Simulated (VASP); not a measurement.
# GeSe2 (I-42d) in VASP: notebook

Runs on GeSe2. Level: PBE. Tasks: single point, relaxation of cell and atoms.

Everything below comes from runs of VASP 6.6.1. Logs are shortened: lines on timing, memory, paths and dates and some standing lists are left out, and cuts for length are marked.

### Step 1. The crystal as given

The structure is tetragonal, space group I-42d (No. 122). Conventional cell: a = 5.991 Å, b = 5.991 Å, c = 9.823 Å, α = 90.00°, β = 90.00°, γ = 90.00°. Ge (site symmetry -4) has 4 Se at 2.40 Å as nearest neighbours. Se (site symmetry 2) is surrounded by 2 Ge at 2.40 Å.

### Step 2. Single point, PBE

INCAR

```
SYSTEM = GeSe2
ALGO     = Normal         ! electronic algorithm
EDIFF    = 1E-6           ! SCF threshold, eV
ENCUT    = 520            ! plane-wave cutoff, eV
GGA      = PE             ! functional
ISIF     = 2              ! what is computed and relaxed
ISMEAR   = 0              ! smearing method
LASPH    = .True.         ! aspherical terms in the spheres
LCHARG   = .False.        ! write CHGCAR
LREAL    = .False.        ! projectors in reciprocal space
LWAVE    = .False.        ! write WAVECAR
NBANDS   = 35             ! bands
NELM     = 100            ! most SCF steps
PREC     = Accurate       ! precision mode
SIGMA    = 0.1            ! smearing width, eV
```

KPOINTS

```
k-points
0
Gamma
  4 4 4
  0 0 0
```

POSCAR

```
GeSe2
1.0
   -2.9957193337      2.9957193337      4.9115568588
    2.9957193337     -2.9957193337      4.9115568588
    2.9957193337      2.9957193337     -4.9115568588
Ge Se
2 4
Direct
    0.5000000000      0.5000000000      0.0000000000
    0.2500000000      0.7500000000      0.5000000000
    0.3749379129      0.8617461007     -0.0132330837
    0.1382538993      0.1250208156      0.5131918122
    0.8749791844      0.3881709966      1.0132330837
    0.6118290034      0.6250620871      0.4868081878
```

Potentials or basis: VASP PAW PBE potentials, release 64 (Ge_d, Se).

The run is started by

```sh
$ cat potpaw_PBE.64/Ge_d/POTCAR potpaw_PBE.64/Se/POTCAR > POTCAR
$ mpirun -np 1 vasp_std > vasp.out
```

OUTCAR:

```text
SYSTEM = GeSe2
   EDIFF = 1E-6
   ENCUT = 520
   GGA = PE
   ISIF = 2
   ISMEAR = 0
   LASPH = .True.
   LREAL = .False.
   NELM = 100
   PREC = Accurate

 ion  position               nearest neighbor table
   1  0.500  0.500  0.000-   5 2.40   4 2.40   3 2.40   6 2.40
   2  0.250  0.750  0.500-   3 2.40   6 2.40   5 2.40   4 2.40
   3  0.375  0.862  0.987-   1 2.40   2 2.40
   4  0.138  0.125  0.513-   1 2.40   2 2.40
   5  0.875  0.388  0.013-   1 2.40   2 2.40
   6  0.612  0.625  0.487-   1 2.40   2 2.40

  LATTYP: Found a body centered tetragonal cell.
 ALAT       =     5.9914386674
 C/A-ratio  =     1.6395250395

  Lattice vectors:

 A1 = (  -2.9957193337,   2.9957193337,   4.9115568588)
 A2 = (   2.9957193337,  -2.9957193337,   4.9115568588)
 A3 = (   2.9957193337,   2.9957193337,  -4.9115568588)

Analysis of symmetry for initial positions (statically):
=====================================================================
 Subroutine PRICEL returns:
 Original cell was already a primitive cell.

 Routine SETGRP: Setting up the symmetry group for a
 body centered tetragonal supercell.

 Subroutine GETGRP returns: Found  4 space group operations
 (whereof  4 operations were pure point group operations)
 out of a pool of 16 trial point group operations.

The static configuration has the point symmetry S_4 .

Analysis of symmetry for dynamics (positions and initial velocities):
=====================================================================
 Subroutine PRICEL returns:
 Original cell was already a primitive cell.

 Routine SETGRP: Setting up the symmetry group for a
 body centered tetragonal supercell.

 Subroutine GETGRP returns: Found  4 space group operations
 (whereof  4 operations were pure point group operations)
 out of a pool of 16 trial point group operations.

The dynamic configuration has the point symmetry S_4 .

 Subroutine INISYM returns: Found  4 space group operations
 (whereof  4 operations are pure point group operations),
 and found     1 'primitive' translations

----------------------------------------------------------------------------------------

                                     Primitive cell

  volume of cell :     176.3118

  direct lattice vectors                    reciprocal lattice vectors
[... 85 lines left out ...]
   LREAL  =      F    real-space projection
   EDIFFG = 0.1E-04   stopping-criterion for IOM
   NSW    =      0    number of steps for IOM
   IBRION =     -1    ionic relax: 0-MD 1-quasi-New 2-CG
   NFREE  =      0    steps in history (QN), initial steepest desc. (CG)
   ISIF   =      2    stress and relaxation
   ISYM   =      2    0-nonsym 1-usesym 2-fastsym
   POTIM  = 0.5000    time-step for ionic-motion
   TEBEG  =    0.0;   TEEND  =   0.0 temperature during run
   PSTRESS=    0.0 pullay stress
   NELECT =      52.0000    total number of electrons
   NUPDOWN=      -1.0000    fix difference up-down
   EMIN   =  10.00;   EMAX   =-10.00  energy-range for DOS
   EFERMI =   0.00;   METHOD = LEGACY
   ISMEAR =     0;   SIGMA  =   0.10  broadening in eV -4-tet -1-fermi 0-gaus
   EFERMI_NEDOS =   21; number of points for ismear=-14 and -15
   IALGO  =     38    algorithm
   IMIX   =      4    mixing-type and parameters
     AMIX     =   0.40;   BMIX     =  1.00
     AMIX_MAG =   1.60;   BMIX_MAG =  1.00
  volume/ion in A,a.u.               =      29.39       198.30
  Fermi-wavevector in a.u.,A,eV,Ry     =   1.089721  2.059275 16.156819  1.187493
  Thomas-Fermi vector in A             =   2.225931
   LORBIT       =      0    0 simple, 1 ext, 2 COOP (PROOUT), +10 PAW based schemes
   GGA     = PE    functional components
   LHFCALC =     F    Hartree Fock is set to
   AEXX    =    0.0000 exact exchange contribution
   IVDW    =     0    specifies the selected vdW correction
   LEPSILON=     F    determine dielectric tensor
   LRPA    =     F    only Hartree local field effects (RPA)
 non-spin polarized calculation
 Gauss-broadening in eV      SIGMA  =   0.10
  energy-cutoff  :      520.00
  volume of cell :      176.31
 maximum number of plane-waves:      4780
   NGX = 25   NGY = 25   NGZ = 25

 number of electron      51.9999985 magnetization

 Free energy of the ion-electron system (eV)
  ---------------------------------------------------
  ext. energy  EPLUGINS =         0.00000000
  ---------------------------------------------------
  free energy    TOTEN  =       -24.57903208 eV

  energy without entropy =      -24.57903208  energy(sigma->0) =      -24.57903208

 E-fermi :   1.9129     XC(G=0):  -8.4532

 val. band max:        1.4615605348   @ k =   0.0000   0.0000   0.0000
 cond. band min:       3.0906756441   @ k =   0.5000   0.5000   0.5000
 fundamental gap:      1.6291151093
 Fermi energy:         1.9129098760

 k-point     1 :       0.0000    0.0000    0.0000
  band No.  band energies     occupation
      1     -23.1940      2.00000
      2     -23.1867      2.00000
      3     -23.1867      2.00000
      4     -23.1840      2.00000
      5     -23.1755      2.00000
      6     -23.1755      2.00000
[... 521 lines left out ...]
     34       8.1625      0.00000
     35       8.2063      0.00000

------------------------ aborting loop because EDIFF is reached ----------------------------------------

  FORCE on cell =-STRESS in cart. coord.  units (eV):
  Direction    XX          YY          ZZ          XY          YZ          ZX
  --------------------------------------------------------------------------------------
  -------------------------------------------------------------------------------------
  Total        0.2703468      0.2703468     -0.0798447     -0.0000000     -0.0000000      0.0000000
  in kB        2.4566900      2.4566900     -0.7255632     -0.0000002     -0.0000000      0.0000000
  external PRESSURE =       1.3959390 kB  Pullay stress =       0.0000000 kB

 VOLUME and BASIS-vectors are now :
 -----------------------------------------------------------------------------
  energy-cutoff  :      520.00
  volume of cell :      176.31
      direct lattice vectors                 reciprocal lattice vectors
    -2.995719334  2.995719334  4.911556859     0.000000000  0.166904821  0.101800715
     2.995719334 -2.995719334  4.911556859     0.166904821  0.000000000  0.101800715
     2.995719334  2.995719334 -4.911556859     0.166904821  0.166904821  0.000000000

 POSITION                                       TOTAL-FORCE (eV/Angst)
 -----------------------------------------------------------------------------------
      0.00000      0.00000      4.91156         0.000000     -0.000000     -0.000000
      2.99572      0.00000      2.45578         0.000000     -0.000000      0.000000
      4.41442      1.49774      1.22748         0.031482     -0.000970      0.001813
      1.49774      1.57702     -1.22748        -0.000970     -0.031482     -0.001813
     -1.41870      1.49798      6.13904        -0.031482      0.000970      0.001813
      1.49798      1.41870      3.68407         0.000970      0.031482     -0.001813
 -----------------------------------------------------------------------------------
    total drift:                               -0.000007     -0.000007     -0.000001

  FREE ENERGIE OF THE ION-ELECTRON SYSTEM (eV)
  ---------------------------------------------------
  free  energy   TOTEN  =       -24.5790320762 eV

  energy  without entropy=      -24.5790320762  energy(sigma->0) =      -24.57903208
```

OSZICAR:

```text
N       E                     dE             d eps       ncg     rms          rms(c)
DAV:   1     0.498644519006E+03    0.49864E+03   -0.23850E+04  1277   0.242E+03
DAV:   2     0.612876777817E+02   -0.43736E+03   -0.41714E+03  1020   0.703E+02
DAV:   3    -0.203270619369E+02   -0.81615E+02   -0.80531E+02  1188   0.173E+02
DAV:   4    -0.249129825772E+02   -0.45859E+01   -0.45645E+01  1152   0.504E+01
DAV:   5    -0.250178525135E+02   -0.10487E+00   -0.10478E+00  1226   0.764E+00    0.748E+00
DAV:   6    -0.246199782597E+02    0.39787E+00   -0.57070E-01  1397   0.735E+00    0.491E+00
DAV:   7    -0.245796975471E+02    0.40281E-01   -0.26682E-01  1149   0.226E+00    0.135E+00
DAV:   8    -0.245775886985E+02    0.21088E-02   -0.18728E-02  1317   0.149E+00    0.318E-01
DAV:   9    -0.245787768419E+02   -0.11881E-02   -0.41255E-03  1245   0.617E-01    0.114E-01
DAV:  10    -0.245789321908E+02   -0.15535E-03   -0.37791E-04  1293   0.248E-01    0.461E-02
DAV:  11    -0.245790286925E+02   -0.96502E-04   -0.15277E-04  1164   0.166E-01    0.102E-02
DAV:  12    -0.245790300805E+02   -0.13880E-05   -0.20173E-05  1373   0.969E-02    0.757E-03
DAV:  13    -0.245790318188E+02   -0.17382E-05   -0.73194E-06  1060   0.492E-02    0.240E-03
DAV:  14    -0.245790320762E+02   -0.25736E-06   -0.26117E-06   893   0.307E-02
   1 F= -.24579032E+02 E0= -.24579032E+02  d E =-.125306E-11
```

stdout:

```text
POSCAR found type information on POSCAR GeSe
 POSCAR found :  2 types and       6 ions
 scaLAPACK will be used
 LDA part: xc-table for (Slater+PW92), standard interpolation
 POSCAR, INCAR and KPOINTS ok, starting setup
 FFT: planning ... GRIDC
 FFT: planning ... GRID_SOFT
 FFT: planning ... GRID
 WAVECAR not read
 entering main loop
```

Wall time 64 s (1 thread of AMD EPYC 9R45 (Zen 5), shared host); peak memory 0.32 GiB.

Results:

```
Free energy            : -24.5790 eV
Pressure               : 0.1 GPa
Largest force          : 0.032 eV/Å
Band gap on the k mesh : 1.63 eV, indirect (least direct gap 1.66 eV)
```

Forces on the atoms (eV/Å):
```
Ge   0.000  0.000  0.000
Ge   0.000  0.000  0.000
Se   0.031 -0.001  0.002
Se  -0.001 -0.031 -0.002
Se  -0.031  0.001  0.002
Se   0.001  0.031 -0.002
```

Levels at points of the mesh, in eV from the valence-band top:
```
           k point  band 24  band 25  band 26  band 27  band 28  band 29
(0.00, 0.00, 0.00)    -0.31    -0.31     0.00     1.66     2.50     2.77
(0.50, 0.00, 0.00)    -0.89    -0.55    -0.27     2.22     2.30     3.77
(0.50, 0.50, 0.00)    -0.79    -0.23    -0.23     1.86     1.86     3.89
(0.50, 0.50, 0.50)    -1.75    -0.37    -0.37     1.63     1.63     3.00
```

A k mesh can miss the band edges.

### Step 3. Relaxation of cell and atoms, PBE

This run uses another cell than the first one, of 25.12 Å³/atom, 0.855 times its volume.

INCAR

```
ALGO = Normal ; EDIFF = 1E-6
EDIFFG = -0.04 ; ENCUT = 600
GGA = PE ; IBRION = 2
ISIF = 3 ; ISMEAR = 0
LASPH = T ; LCHARG = F
LREAL = F ; LWAVE = F
NELM = 100 ; NSW = 60
PREC = Accurate ; SIGMA = 0.1
```

KPOINTS

```
k-points
0
Gamma
  4 4 4
```

POSCAR

```
GeSe2
1.0
   -2.7536500000      2.7536500000      4.9687000000
    2.7536500000     -2.7536500000      4.9687000000
    2.7536500000      2.7536500000     -4.9687000000
Ge Se
2 4
Direct
    0.5000000000      0.5000000000      0.0000000000
    0.2500000000      0.7500000000      0.5000000000
    0.3882000000      0.8944000000      0.0262000000
    0.1056000000      0.1318000000      0.4938000000
    0.8682000000      0.3620000000      0.9738000000
    0.6380000000      0.6118000000      0.5062000000
```

Potentials or basis: VASP PAW PBE potentials, release 64 (Ge_d, Se).

The run is started by

```sh
$ cat potpaw_PBE.64/Ge_d/POTCAR potpaw_PBE.64/Se/POTCAR > POTCAR
$ mpirun -np 1 vasp_std > vasp.out
```

Wall time 13 min (1 thread of AMD EPYC 9R45 (Zen 5), shared host); peak memory 0.36 GiB.

It converged, with:

```yaml
Free_energy: -24.5806 eV
Relaxed_volume: 29.64 Å³/atom
Relaxed_cell: a = 6.450 Å, b = 6.450 Å, c = 6.450 Å, α = 123.74°, β = 123.74°, γ = 83.64°
Space_group_after_relaxing_to_0.05_Å: I-42d (No. 122)
Energy_gained_by_relaxing: 47.1 meV/atom
Ionic_steps: 22
Pressure_after_relaxing: 0.0 GPa
Largest_force_after_relaxing: 0.021 eV/Å
Band_gap_on_the_k_mesh: 1.63 eV, indirect (least direct gap 1.67 eV)
```

Forces on the atoms (eV/Å):
```
Ge   0.000  0.000  0.000
Ge   0.000  0.000  0.000
Se  -0.014  0.008  0.015
Se   0.008  0.014 -0.015
Se   0.014 -0.008  0.015
Se  -0.008 -0.014 -0.015
```

Stress tensor (GPa, compression positive):
```
-0.06  0.00  0.00
 0.00 -0.06  0.00
 0.00  0.00  0.04
```

Step by step:
```tsv
step	energy change (eV)	largest force (eV/Å)	pressure (GPa)	volume (Å³)
1	0.0000	0.3686	4.53	150.70
2	-0.1009	0.6662	-1.82	166.74
3	-0.1419	0.3928	0.14	160.76
4	-0.1680	0.3194	0.14	162.22
5	-0.2113	0.1578	0.16	166.62
6	-0.2142	0.1669	0.22	168.07
7	-0.2300	0.1111	-0.20	170.81
8	-0.2372	0.1581	-0.72	174.51
9	-0.2463	0.1260	-0.52	174.45
10	-0.2556	0.1523	0.02	174.32
11	-0.2564	0.1878	0.22	174.26
12	-0.2641	0.1481	0.19	174.88
13	-0.2777	0.0529	0.02	176.64
14	-0.2789	0.0657	-0.03	177.33
15	-0.2800	0.0554	-0.02	177.27
16	-0.2818	0.0422	0.09	177.09
17	-0.2818	0.0466	0.14	177.04
18	-0.2824	0.0422	-0.07	177.83
19	-0.2824	0.0407	0.00	177.74
20	-0.2824	0.0417	-0.11	177.80
21	-0.2824	0.0410	-0.05	177.77
22	-0.2829	0.0215	-0.03	177.85
```

Final structure:
```
Ge Se
1.0
    -3.04125    3.04125    4.80727
     3.04125   -3.04125    4.80727
     3.04125    3.04125   -4.80727
Ge Se
2 4
Direct
  0.50000 0.50000 0.00000
  0.25000 0.75000 0.50000
  0.37341 0.85788 0.98271
  0.14212 0.12484 0.51554
  0.87516 0.39070 0.01729
  0.60930 0.62659 0.48446
```

Levels at points of the mesh, in eV from the valence-band top:
| k point | band 23 | band 24 | band 25 | band 26 | band 27 | band 28 | band 29 | band 30 |
| --- | --- | --- | --- | --- | --- | --- | --- | --- |
| (0.00, 0.00, 0.00) | -1.56 | -0.37 | -0.37 | 0.00 | 1.67 | 2.48 | 2.80 | 4.40 |
| (0.50, 0.00, 0.00) | -0.98 | -0.89 | -0.53 | -0.29 | 2.16 | 2.30 | 3.85 | 4.03 |
| (0.50, 0.50, 0.00) | -0.82 | -0.80 | -0.27 | -0.26 | 1.88 | 1.90 | 3.77 | 3.82 |
| (0.50, 0.50, 0.50) | -1.78 | -1.76 | -0.37 | -0.37 | 1.63 | 1.64 | 3.06 | 3.06 |

Caveat: the volume moved by over 15 % at a fixed basis, so the end points are rough; the volume moved by +18 % from the deposited cell, more than functionals usually miss.
